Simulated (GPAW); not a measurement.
A run of GPAW 26.7.0:

run.py

```python
from ase.dft.bandgap import bandgap
from ase.io import read, write
from ase.units import GPa
from gpaw import GPAW, PW

atoms = read('POSCAR')

calc = GPAW(mode=PW(600),
            xc='PBE',
            kpts={'size': (8, 8, 8), 'gamma': True},
            occupations={'name': 'methfessel-paxton', 'order': 0, 'width': 0.017},
            nbands=11,
            convergence={'density': 1e-05, 'energy': 1e-05},
            maxiter=150,
            txt='gpaw.txt')
atoms.calc = calc
energy = atoms.get_potential_energy()
forces = atoms.get_forces()
stress = atoms.get_stress()
calc.write('gs.gpw')
write('result.traj', atoms)
print(f'Energy: {energy:.6f} eV')
print('Forces (eV/A):')
print(forces.round(4))
print('Stress (GPa):', (stress / GPa).round(3))
print('Fermi level:', round(calc.get_fermi_level(), 4), 'eV')
print(f'Gap: {bandgap(calc)[0]:.4f} eV, direct: {bandgap(calc, direct=True)[0]:.4f} eV')
```

POSCAR

```
AlAs
1.0
    0.0000000000      2.8304000000      2.8304000000
    2.8304000000      0.0000000000      2.8304000000
    2.8304000000      2.8304000000      0.0000000000
As Al
1 1
Direct
    0.7500000000      0.7500000000      0.7500000000
    0.0000000000      0.0000000000      0.0000000000
```

Potentials or basis: GPAW PAW data sets (gpaw-data 1.2.1), pw.

The run is started by

```bash
$ OMP_NUM_THREADS=1 python run.py
```

Hardware: 1 thread of Arm Neoverse V1, with other jobs on the host.

Problem. Estimate the wall time of this run.

Solution. It took 10 s on 1 thread of Arm Neoverse V1, with other jobs on the host, peak memory 0.15 GiB. Counts: scf iterations 9, plane waves 1540, bands 11, k points 29.
